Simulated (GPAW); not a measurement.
**GdMg in GPAW: convergence with bands over the usual count**

GdMg:

```xyz
2
Lattice="3.8240 0.0000 0.0000 0.0000 3.8240 0.0000 0.0000 0.0000 3.8240" Properties=species:S:1:pos:R:3 pbc="T T T"
Gd    0.0000    0.0000    0.0000
Mg    1.9120    1.9120    1.9120
```

| Property | Result |
| --- | --- |
| Program | GPAW 26.7.0 |
| Task | convergence study |
| Functional | PBE |
| Potentials or basis | GPAW PAW data sets (gpaw-data 1.2.1) |
| Cutoff | 800 eV |
| Basis | pw |
| k mesh | 5 × 5 × 5 |
| Occupations | fermi-dirac, width 0.05 eV |
| Spin | collinear spin, ferromagnetic start |
| Starting moments | [7.0, 0.0] μB |

These are the settings of the first run; the series varies bands over the usual count, with any setting tied to it.

Hardware: 1 thread of Arm Neoverse V1, with other jobs on the host.

| bands over the usual count | energy less the tightest run, at zero smearing (meV/atom) | SCF cycles | CPU time (s) | peak memory (GiB) |
| --- | --- | --- | --- | --- |
| 0.72 | 0.00 | 20 | 40 | 0.2 |
| 0.8 | 0.00 | 20 | 44 | 0.21 |
| 0.9 | 0.00 | 20 | 48 | 0.21 |
| 1 | 0.00 | 20 | 53 | 0.21 |
| 1.3 | 0.00 | 21 | 69 | 0.22 |
| 1.7 | 0.00 | 21 | 92 | 0.23 |
| 2.5 | 0.00 | 22 | 140 | 0.25 |

Against the tightest run, the energy stays within 1 meV/atom from 0.72 on. The tightest run that finished is the yardstick and may itself not be fully converged.

Caveat, for the tightest run too: one-centre terms of the f shell are cut off. The state reached can hang on the start; a lower one may exist.
